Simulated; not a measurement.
## CaNi2 under changes of volume

One of the cells (15.073 Å³/atom); the others are scaled copies at fixed shape and fractional positions:

```
CELL_PARAMETERS angstrom
0.00000 3.56266 3.56266
3.56266 0.00000 3.56266
3.56266 3.56266 0.00000
ATOMIC_POSITIONS crystal
Ni 0.12500 0.12500 0.62500
Ni 0.12500 0.62500 0.12500
Ni 0.62500 0.12500 0.12500
Ni 0.12500 0.12500 0.12500
Ca 0.75000 0.75000 0.75000
Ca 0.50000 0.50000 0.50000
```

The cell is a database's computed one.

```yaml
Program: an electronic-structure code
Functional: rPW86-PBE
Potentials_or_basis: built-in PAW
Cutoff: "420 eV (not typed: the program's choice for these potentials)"
k_mesh: 7 × 7 × 7
Occupations: fermi-dirac, width 0.05 eV
Spin: collinear spin, ferromagnetic start
Starting_moments: "[1.0, 1.0, 1.0, 1.0, 0.0, 0.0] μB"
```

```tsv
volume (Å³/atom)	energy over the lowest point (meV/atom)	pressure (GPa)
14.169	?	?
14.470	53.57	11.7
14.772	34.20	9.0
15.073	19.61	6.6
15.375	9.31	4.4
15.676	2.90	2.5
15.978	0.00	0.7
```

What does the run at 14.169 Å³/atom give?

Energy over the lowest point 78.23 meV/atom; pressure 14.7 GPa.

Worked out: A Birch-Murnaghan fit of order 3 (a polynomial in V^(-2/3)) to the other rows has its minimum at 16.10 Å³/atom, just outside them, with B0 = V·E''(V) = 87 GPa and B' = 4.3. It gives 78.14 meV/atom at 14.169 Å³/atom, against the run's 78.23, and -dE/dV = 14.6 GPa, against 14.7.

Energies are extrapolated to zero smearing.

Caveats: the PAW data sets come from PBE, with cores solved anew for the run's functional, which leaves a small shift of forces and pressure; the starting moments weren't kept.

Run times: 7 timed runs behind this (rPW86-PBE single point; inputs of 6 atoms) took 35 to 46 s of wall time each (median 41 s), on 2 threads of Intel Xeon at 2.5 GHz (Skylake/Cascade Lake). Launch command: `dft run input.yaml --threads 2 --pin off --max-ram 5120MiB --backend cpu --events-out ev --progress --plain --runs-dir out`. The hosts were shared, and the program was a development build.
